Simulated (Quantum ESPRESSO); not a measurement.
The system is SiC (Moissanite 3C).

```
Si C
1.0
     0.00000    2.17900    2.17900
     2.17900    0.00000    2.17900
     2.17900    2.17900    0.00000
Si C
1 1
Direct
  0.00000 0.00000 0.00000
  0.75000 0.75000 0.75000
```

* Program: Quantum ESPRESSO 7.5
* Task: phonons
* Functional: rev-vdW-DF2
* Potentials or basis: PseudoDojo 0.4.1 SR PBE standard
* Cutoff: 1116 eV
* Density cutoff: 4463 eV
* k mesh: 6 × 6 × 6, shifted
* Occupations: fermi-dirac, width 0.05 eV
* Spin: no spin polarisation
* Mixing beta: 0.5
* Most SCF iterations: 120
* SCF threshold: 4e-10 Ry

The first run showed a gap, so the response started from a second, tighter run with fixed occupations.

Task: What is the highest optical frequency at the zone centre, leaving out the macroscopic field of polar modes?

Result: 791 cm⁻¹, a mode of symmetry T2 (IR and Raman). With the field the highest mode lies at 963 cm⁻¹.

Optical modes at Γ, degenerate ones joined, polar ones without the macroscopic field:
| cm⁻¹ | components | symmetry | active in | IR intensity, summed ((D/Å)²/amu) |
| --- | --- | --- | --- | --- |
| 791 | 3 | T2 | IR and Raman | 60.33 |

Zone-centre frequencies without and with the macroscopic field along z (cm⁻¹):
```csv
,optical modes in rising order
without,791 791 791
with the field,791 791 963
```

Caveat: the cell is more than 3 GPa from zero pressure, which shifts response properties.

Cost: the rev-vdW-DF2 phonon run behind this took 4.6 min (wall time) on one thread of Arm Neoverse V2. The host was shared with other jobs.
